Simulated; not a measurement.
**Molecular dynamics of NaAlCl4**

Input file:

```yaml
accuracy: low
crystal:
  lattice:
    - [6.167, 0.0, 0.0]
    - [0.0, 9.886, 0.0]
    - [0.0, 0.0, 10.322]
  atoms:
    - { symbol: Na, position: [0.06112, 0.53647, 0.62466] }
    - { symbol: Na, position: [0.56112, 0.96353, 0.37534] }
    - { symbol: Na, position: [0.43888, 0.46353, 0.12466] }
    - { symbol: Na, position: [0.93888, 0.03647, 0.87534] }
    - { symbol: Al, position: [0.54293, 0.26429, 0.71226] }
    - { symbol: Al, position: [0.04293, 0.23571, 0.28774] }
    - { symbol: Al, position: [0.95707, 0.73571, 0.21226] }
    - { symbol: Al, position: [0.45707, 0.76429, 0.78774] }
    - { symbol: Cl, position: [0.19719, 0.25874, 0.71786] }
    - { symbol: Cl, position: [0.69719, 0.24126, 0.28214] }
    - { symbol: Cl, position: [0.30281, 0.74126, 0.21786] }
    - { symbol: Cl, position: [0.80281, 0.75874, 0.78214] }
    - { symbol: Cl, position: [0.64043, 0.4355, 0.60152] }
    - { symbol: Cl, position: [0.14043, 0.0645, 0.39848] }
    - { symbol: Cl, position: [0.85957, 0.5645, 0.10152] }
    - { symbol: Cl, position: [0.35957, 0.9355, 0.89848] }
    - { symbol: Cl, position: [0.67542, 0.27257, 0.90367] }
    - { symbol: Cl, position: [0.17542, 0.22743, 0.09633] }
    - { symbol: Cl, position: [0.82458, 0.72743, 0.40367] }
    - { symbol: Cl, position: [0.32458, 0.77257, 0.59633] }
    - { symbol: Cl, position: [0.67663, 0.08503, 0.62726] }
    - { symbol: Cl, position: [0.17663, 0.41497, 0.37274] }
    - { symbol: Cl, position: [0.82337, 0.91497, 0.12726] }
    - { symbol: Cl, position: [0.32337, 0.58503, 0.87274] }
basis:
  ecutwfc: 420.0
kpoints:
  mp_grid: { grid: [2, 1, 1] }
hamiltonian:
  xc: pbe
scf:
  occupations: { method: fermi_dirac, width: 0.05 }
  lower_state_search: "off"
md:
  timestep: 2
  n_steps: 100
  ensemble: nvt_langevin
  temperature: 700.0
  initial_velocities: maxwell_boltzmann
  seed: 732293
  friction: 0.01
```

Command:

```bash
$ dft run input.yaml --threads 1 --pin off --max-ram 3072MiB --backend cpu --events-out ev --progress --plain --runs-dir out
```

It starts from an unrelaxed structure (largest force component 0.38 eV/Å).

Output, in part (step lines):

```
md step     0: t =     0.00 fs  T =   670.8 K  F+E_penalty+E_count = -25407.45246916 eV  E_kin = 2.081086 eV  (7 SCF iters)
md step     1: t =     2.00 fs  T =   705.2 K  F+E_penalty+E_count = -25407.44565513 eV  E_kin = 2.187777 eV  (7 SCF iters)
md step     2: t =     4.00 fs  T =   687.8 K  F+E_penalty+E_count = -25407.39967368 eV  E_kin = 2.133709 eV  (7 SCF iters)
md step     3: t =     6.00 fs  T =   659.8 K  F+E_penalty+E_count = -25407.32015230 eV  E_kin = 2.046940 eV  (7 SCF iters)
md step     4: t =     8.00 fs  T =   637.9 K  F+E_penalty+E_count = -25407.21789800 eV  E_kin = 1.978813 eV  (7 SCF iters)
md step     5: t =    10.00 fs  T =   596.8 K  F+E_penalty+E_count = -25407.10189262 eV  E_kin = 1.851569 eV  (5 SCF iters)
md step     6: t =    12.00 fs  T =   552.6 K  F+E_penalty+E_count = -25406.97832179 eV  E_kin = 1.714419 eV  (5 SCF iters)
md step     7: t =    14.00 fs  T =   520.0 K  F+E_penalty+E_count = -25406.86295071 eV  E_kin = 1.613181 eV  (5 SCF iters)
[... lines left out ...]
md step   100: t =   200.00 fs  T =   696.3 K  F+E_penalty+E_count = -25405.48704642 eV  E_kin = 2.159937 eV  (6 SCF iters)
```

The steps, from the saved trajectory:

```json
{"time (fs)": "0.0", "T (K)": "671", "potential energy less start (eV)": "0.000"}
{"time (fs)": "6.0", "T (K)": "660", "potential energy less start (eV)": "0.132"}
{"time (fs)": "12.0", "T (K)": "553", "potential energy less start (eV)": "0.474"}
{"time (fs)": "18.0", "T (K)": "497", "potential energy less start (eV)": "0.757"}
{"time (fs)": "24.0", "T (K)": "464", "potential energy less start (eV)": "0.796"}
{"time (fs)": "30.0", "T (K)": "531", "potential energy less start (eV)": "0.674"}
{"time (fs)": "36.0", "T (K)": "554", "potential energy less start (eV)": "0.681"}
{"time (fs)": "42.0", "T (K)": "483", "potential energy less start (eV)": "0.952"}
{"time (fs)": "48.0", "T (K)": "426", "potential energy less start (eV)": "1.342"}
{"time (fs)": "54.0", "T (K)": "325", "potential energy less start (eV)": "1.685"}
{"time (fs)": "60.0", "T (K)": "414", "potential energy less start (eV)": "1.810"}
{"time (fs)": "66.0", "T (K)": "521", "potential energy less start (eV)": "1.669"}
{"time (fs)": "72.0", "T (K)": "583", "potential energy less start (eV)": "1.554"}
{"time (fs)": "78.0", "T (K)": "529", "potential energy less start (eV)": "1.573"}
{"time (fs)": "84.0", "T (K)": "509", "potential energy less start (eV)": "1.671"}
{"time (fs)": "90.0", "T (K)": "507", "potential energy less start (eV)": "1.808"}
{"time (fs)": "96.0", "T (K)": "539", "potential energy less start (eV)": "1.944"}
{"time (fs)": "102.0", "T (K)": "529", "potential energy less start (eV)": "2.031"}
{"time (fs)": "108.0", "T (K)": "514", "potential energy less start (eV)": "1.943"}
{"time (fs)": "114.0", "T (K)": "670", "potential energy less start (eV)": "1.828"}
{"time (fs)": "120.0", "T (K)": "667", "potential energy less start (eV)": "1.791"}
{"time (fs)": "126.0", "T (K)": "750", "potential energy less start (eV)": "1.804"}
{"time (fs)": "132.0", "T (K)": "711", "potential energy less start (eV)": "1.878"}
{"time (fs)": "138.0", "T (K)": "708", "potential energy less start (eV)": "1.975"}
{"time (fs)": "144.0", "T (K)": "693", "potential energy less start (eV)": "1.892"}
{"time (fs)": "150.0", "T (K)": "786", "potential energy less start (eV)": "1.818"}
{"time (fs)": "156.0", "T (K)": "744", "potential energy less start (eV)": "1.912"}
{"time (fs)": "162.0", "T (K)": "681", "potential energy less start (eV)": "2.139"}
{"time (fs)": "168.0", "T (K)": "638", "potential energy less start (eV)": "2.317"}
{"time (fs)": "174.0", "T (K)": "617", "potential energy less start (eV)": "2.287"}
{"time (fs)": "180.0", "T (K)": "787", "potential energy less start (eV)": "2.045"}
{"time (fs)": "186.0", "T (K)": "821", "potential energy less start (eV)": "1.853"}
{"time (fs)": "192.0", "T (K)": "778", "potential energy less start (eV)": "1.830"}
{"time (fs)": "198.0", "T (K)": "721", "potential energy less start (eV)": "1.926"}
```

All steps were run. A run of 0.2 ps of so small a system gives no equilibrium averages. Limits of this set-up: coarse k mesh, low accuracy level.

Mean squared displacements from the first frame to the last, about the centre of mass: Na 0.52 Å², Al 0.09 Å², Cl 0.17 Å².

Last frame:

```xyz
24
Lattice="6.1670 0.0000 0.0000 0.0000 9.8860 0.0000 0.0000 0.0000 10.3220" Properties=species:S:1:pos:R:3
Na 0.693 5.120 6.706
Na 3.828 9.685 3.406
Na 3.143 4.572 1.776
Na 6.091 -0.360 8.122
Al 3.557 2.286 7.258
Al 0.543 2.419 2.617
Al 6.037 7.069 1.921
Al 2.564 7.565 8.061
Cl 1.406 2.452 7.627
Cl 4.525 2.458 3.191
Cl 2.094 7.275 2.010
Cl 4.594 7.183 7.678
Cl 3.994 4.010 6.011
Cl 1.127 0.513 3.492
Cl 5.151 5.671 0.754
Cl 2.320 9.443 9.117
Cl 4.396 2.176 9.079
Cl 0.905 2.515 0.604
Cl 4.970 7.032 3.867
Cl 1.380 7.749 6.354
Cl 4.091 0.584 6.077
Cl 1.526 3.813 3.779
Cl 4.985 8.813 1.226
Cl 1.876 5.794 9.040
```

Time of the run: 11 min on 1 thread of Arm Neoverse V1 (shared host), peak memory 0.86 GiB.
